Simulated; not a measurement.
**Te2Pt: the cell at several levels of theory**

Cell and atoms of the known phase of Te2Pt (P-3m1) with 3 atoms a cell are relaxed in turn with PBE-D3(BJ) and r2SCAN+rVV10.

The COD entry's cell or inner coordinates are ideal or old and differ from later refinements, so a difference from it is no clean test against experiment.

Code: an electronic-structure code. PAW datasets, plane waves, zero pressure. The values are computed, spin-unpolarised, and not measurements.

### 1 The system as given

It is trigonal, P-3m1 (No. 164); conventional cell a = 4.010 Å, c = 5.201 Å, 24.14 Å³ an atom. Te has 3 Pt at 2.66 Å; Pt has 6 Te at 2.66 Å.

The structure in full:

```cif
data_structure
_symmetry_space_group_name_H-M 'P-3m1'
_symmetry_Int_Tables_number 164
_cell_length_a 4.0100
_cell_length_b 4.0100
_cell_length_c 5.2010
_cell_angle_alpha 90.000
_cell_angle_beta 90.000
_cell_angle_gamma 120.000
_cell_volume 72.43
loop_
_atom_site_label
_atom_site_type_symbol
_atom_site_symmetry_multiplicity
_atom_site_Wyckoff_symbol
_atom_site_fract_x
_atom_site_fract_y
_atom_site_fract_z
_atom_site_occupancy
Te1 Te 2 d 0.33333 0.66667 0.25000 1
Pt1 Pt 1 a 0.00000 0.00000 0.00000 1
```

### 2 PBE-D3(BJ): cell and atoms

Input file input.yaml:

```yaml
crystal:
  lattice:
    - [4.01, 0.0, 0.0]
    - [-2.005, 3.4727618692, 0.0]
    - [0.0, 0.0, 5.201]
  atoms:
    - { symbol: Te, position: [0.3333333333, 0.6666666667, 0.25] }
    - { symbol: Te, position: [0.6666666667, 0.3333333333, 0.75] }
    - { symbol: Pt, position: [0.0, 0.0, 0.0] }
kpoints:
  mp_grid: { grid: [6, 6, 4] }
hamiltonian:
  xc: pbe
  dispersion: d3bj
scf:
  occupations: { method: fermi_dirac, width: 0.02 }
relax:
  f_tol: 0.005
  cell: {}
```

Run with:

```
$ dft run input.yaml --threads 2 --pin off --max-ram 2211MiB --backend cpu --events-out ev --progress --plain --runs-dir out
```

After this run come: r2SCAN+rVV10: cell and atoms.

What does the calculation give? Wanted: for each run, a; c; volume; space group; SCF geometries.

**Answer**, as computed:

| level | a (Å) | c (Å) | volume (Å³/atom) | space group | SCF geometries |
| --- | --- | --- | --- | --- | --- |
| PBE-D3(BJ) | 4.049 | 5.132 | 24.283 | P-3m1 | 6 |
| r2SCAN+rVV10 | 4.038 | 5.311 | 25.001 | P-3m1 | 8 |

In words: The first relaxation changed the volume by +0.6 % from the start. PBE-D3(BJ) gives the smallest cell and r2SCAN+rVV10 the largest; they differ by 3.0 % in volume, a mean of 1.0 % in length. A measured a is 4.025 Å (quoted in “New three-dimensional dispersion in the type-II Dirac semimetals PtTe2 and PdTe2 revealed through Angle Resolved Photoemission Spectroscopy”, 2024, arxiv:2312.15371); the misses are PBE-D3(BJ) +0.6 %, r2SCAN+rVV10 +0.3 %. 2 values of this kind are on record in papers (4.025 to 4.0257 Å); this one was drawn at random. A measured c is 5.2209 Å (a printed reference work, data compilation); the misses are PBE-D3(BJ) -1.7 %, r2SCAN+rVV10 +1.7 %. 3 values of this kind are on record (5.2209 to 5.224 Å); this one was drawn at random. The calculation is for a static lattice, without the thermal expansion and zero-point motion that a deposited cell holds.

**Sources of the measured values.**

“New three-dimensional dispersion in the type-II Dirac semimetals PtTe2 and PdTe2 revealed through Angle Resolved Photoemission Spectroscopy”, 2024, arxiv:2312.15371 quotes, for a bulk crystal of Te2Pt: lattice constant a 4.025 Å.

A printed reference work, data compilation reports, for a bulk crystal of Te2Pt: lattice constant c 5.2209 Å.

Wall time of the runs with 3 atoms in the input: PBE-D3(BJ) relaxation, 5.2 s; r2SCAN+rVV10 relaxation, 33 s. They ran on 2 threads (processor not recorded). The times give a sense of scale, and aren't a controlled comparison. The program was a development build.
